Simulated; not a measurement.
# Is this GdTaO₄ structure a true minimum?

It was relaxed at this level from a cell as deposited in COD.

Computed with DFT PBE, scalar-relativistic, plane waves, PAW. Plane waves to 420 eV, a k mesh through Γ of 6×4×4 on the computed 12-atom cell and Gaussian smearing (0.02 eV); collinear spin from starting moments 7.5 7.5 0.0 0.0 0.0 0.0 0.0 0.0 0.0 0.0 0.0 0.0 μB.

The cell below (12 atoms, space group P2/c (No. 13)) is relaxed within its symmetry.

```
Gd Ta O
1.0
     5.19745    0.00000   -0.00523
     0.00000    5.58213    0.00000
    -0.62419    0.00000    5.35034
Gd Ta O
2 2 8
Direct
  0.50000 0.76722 0.75000
  0.50000 0.23278 0.25000
  0.00000 0.31059 0.75000
  0.00000 0.68941 0.25000
  0.22780 0.43463 0.50418
  0.77220 0.43463 0.99582
  0.77220 0.56537 0.49582
  0.22780 0.56537 0.00418
  0.24780 0.09091 0.89517
  0.75220 0.09091 0.60483
  0.75220 0.90909 0.10483
  0.24780 0.90909 0.39517
```

For the test it was strained at random (σ = 1.5 % a component), the atoms were moved at random (σ = 0.10 Å), and all was relaxed again on a coarse 4×4×4 mesh (in the run’s order of axes) with 0.10 eV smearing, with no symmetry imposed.

These runs have no spin–orbit coupling, which can matter for Ta. The 4f shell of Gd is treated without a Hubbard U, which places its levels poorly. Another magnetic order may lie lower.

Question: What happens?

Answer: It returns, within 1 meV/atom of the unmoved cell on that mesh and with the same symmetry when read at 0.1 Å (P-1 at 0.01 Å, so small strains and shifts remain). No instability shows in this cell; modes of other wave vectors, which need another repeat, aren't tested.

Wall time of the runs with 12 atoms in the input, where recorded: PBE single point, 39 s; PBE cell relaxation (2 runs), 2.8 to 5 min each. They ran on 4 threads of Intel Xeon at 2.7 GHz. Launch command: `dft run input.yaml --threads 4 --pin off --max-ram 8192MiB --backend cpu --events-out ev --progress --plain --runs-dir out`. This isn't a like-for-like benchmark. The hosts were shared, so the times are rough. The program was a development build.
